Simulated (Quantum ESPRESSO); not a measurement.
**MgSe under changes of volume**

One of the cells (26.170 Å³/atom); the others are scaled copies at fixed shape and fractional positions:

```xyz
2
Lattice="0.0000 2.9689 2.9689 2.9689 0.0000 2.9689 2.9689 2.9689 0.0000" Properties=species:S:1:pos:R:3 pbc="T T T"
Se    4.4534    4.4534    4.4534
Mg    0.0000    0.0000    0.0000
```

The cell comes from a database or a generator and needn't be the stable form of this composition.

- Program: Quantum ESPRESSO 7.5
- Functional: PBE
- Potentials or basis: SSSP 1.3 efficiency PBE
- Cutoff: 748 eV
- Density cutoff: 5987 eV
- k mesh: 8 × 8 × 8
- Occupations: fermi-dirac, width 0.05 eV
- Spin: no spin polarisation

```tsv
volume (Å³/atom)	energy over the lowest point (meV/atom)	pressure (GPa)	gap on the mesh (eV)
24.600	31.87	4.8	2.94
25.123	18.19	3.5	2.84
25.646	8.57	2.4	2.75
26.170	2.62	1.3	2.66
26.693	0.00	0.3	2.58
27.216	0.38	-0.6	2.49
27.740	?	?	?
```

Task: What does the run at 27.740 Å³/atom give?

Result: Energy over the lowest point 3.49 meV/atom; pressure -1.3 GPa; gap on the mesh 2.42 eV.

Worked out: A Birch-Murnaghan fit of order 3 (a polynomial in V^(-2/3)) to the other rows has its minimum at 26.88 Å³/atom with B0 = V·E''(V) = 46 GPa and B' = 4.1. It gives 3.48 meV/atom at 27.740 Å³/atom, against the run's 3.49, and -dE/dV = -1.3 GPa, against -1.3. A straight line through the other rows of the gap, of slope -4.41 eV per unit of ln V (its deformation potential), extrapolates to 2.41 eV, against the run's 2.42.

Energies are extrapolated to zero smearing.

Spin-orbit coupling on Se is left out.

Cost: 7 timed runs behind this (PBE single point; inputs of 2 atoms) took 17 to 18 s of wall time each (median 18 s), on one thread of Arm Neoverse V1. Launch command: `OMP_NUM_THREADS=1 pw.x -in pw.in > pw.out`. The hosts were shared, so the times are rough.
